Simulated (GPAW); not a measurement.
Runs of GPAW 26.7.0 on SiO2. The structure is tetragonal, space group I-42d (No. 122). Conventional cell: a = 4.955 Å, b = 4.955 Å, c = 7.311 Å, α = 90.00°, β = 90.00°, γ = 90.00°. Si (site symmetry -4) is surrounded by 4 O at 1.61 Å. O (site symmetry 2) has 2 Si at 1.61 Å as nearest neighbours. The cell comes from a database or a generator and needn't be the stable form of this composition.

```tsv
task	level	potentials or basis	k mesh	cutoff (eV)	smearing	response ecut	maxiter	response k mesh	response bands	kernels	gap on the mesh (eV)	pressure (GPa)	largest force (eV/Å)
dielectric tensor	LDA	the program's PAW data sets (release 1.2.1) made for this functional, pw	6 × 6 × 6	600	fermi-dirac 0.001 eV	80 eV	150	9 × 9 × 9	64	["RPA", "ALDA", "LR0.3"]	5.73	-	-
single point	LDA	the program's PAW data sets (release 1.2.1) made for this functional, pw	6 × 6 × 6	600	fermi-dirac 0.05 eV	-	120	-	-	-	5.73	-2.5	0.17
single point	TB-mBJ	GPAW PAW data sets for LDA (gpaw-data 1.2.1), pw	6 × 6 × 6	800	fermi-dirac 0.05 eV	-	150	-	-	-	9.22	-	-
band structure	r2SCAN	GPAW PAW data sets (gpaw-data 1.2.1), pw	5 × 5 × 5	800	fermi-dirac 0.05 eV	-	150	-	-	-	6.60	(b)	(a)
```

Alike in all rows: no spin polarisation; cell as given.

Q: Fill in the values left out.

A: (a) 0.23; (b) 2.8.

Caveats: the PAW data sets were made with another functional, which shifts forces and pressure a little (some runs); the long-wavelength limit can be off by a per cent or two (some runs); an odd mesh through Γ misses points on the zone boundary, where band edges often lie (some runs); the cutoff is short for stress and forces, so pressures can be off by a GPa or more (some runs); a model potential gives levels but no total energy (some runs).

Timing: 4 timed runs behind this (inputs of 6 atoms) took 68 s to 28 min of wall time each, on one thread of Arm Neoverse V1. For example: LDA single point, 68 s; r2SCAN band structure, 13 min; TB-mBJ single point, 14 min. This isn't a like-for-like benchmark. The hosts were shared with other jobs, which can slow a run.
